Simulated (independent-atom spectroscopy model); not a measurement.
KCuSe: photoelectron survey

Material: KCuSe, density 4.178 g/cm³ (from a cell in the Crystallography Open Database). Simulated survey. Each area is atoms × Dirac-Hartree-Slater cross section × dipole angular factor (unpolarised light) × TPP-2M mean free path, with flat transmission and tabulated elemental binding energies, so there are no chemical shifts. The TPP-2M gap parameter is set to 0, which shortens the paths if the solid is an insulator. At this photon energy non-dipole terms are ignored and TPP-2M is extrapolated. Listed are full shells bound by more than 14 eV, with kinetic energy above 150 eV and area above 1 % of the strongest (a doublet is listed only if both partners pass the cuts on binding and kinetic energy, and then whole if its stronger partner passes 1 %); Auger lines and the 2s levels of N, O and F are left out, and shallow levels are bands in real solids.

Input settings:

```yaml
task: "xps"
elements: ["K", "Cu", "Se"]
counts: [1, 1, 1]
density: 4.178   # g/cm^3
photon_energy: 5414.7   # eV
source_analyser_angle: 54.7   # deg
valence_electrons: 18
tpp_gap_parameter: 0.0   # eV
```

Conditions: photon energy 5414.7 eV, 54.7° between source and analyser.

```tsv
binding energy (eV)	assignment	relative intensity
34.8	K 3s	1.9
54.6	Se 3d5/2	1.5
55.5	Se 3d3/2	1.1
75.1	Cu 3p3/2	6.0
77.3	Cu 3p1/2	3.2
122.5	Cu 3s	8.7
160.7	Se 3p3/2	13.5
166.5	Se 3p1/2	7.3
229.6	Se 3s	14.3
294.6	K 2p3/2	5.0
297.3	K 2p1/2	2.6
378.6	K 2s	15.1
932.7	Cu 2p3/2	42.6
952.3	Cu 2p1/2	22.8
1096.7	Cu 2s	50.4
1433.9	Se 2p3/2	82.5
1474.3	Se 2p1/2	44.5
1652.0	Se 2s	68.4
3608.4	K 1s	100.0
```

**Question.** How do the shares of the listed intensity compare with the atomic fractions?

**Answer.** Se: 47.4 % of the intensity, 33.3 % of the atoms; Cu: 27.2 % of the intensity, 33.3 % of the atoms; K: 25.4 % of the intensity, 33.3 % of the atoms. Subshell cross sections and mean free paths differ from peak to peak.
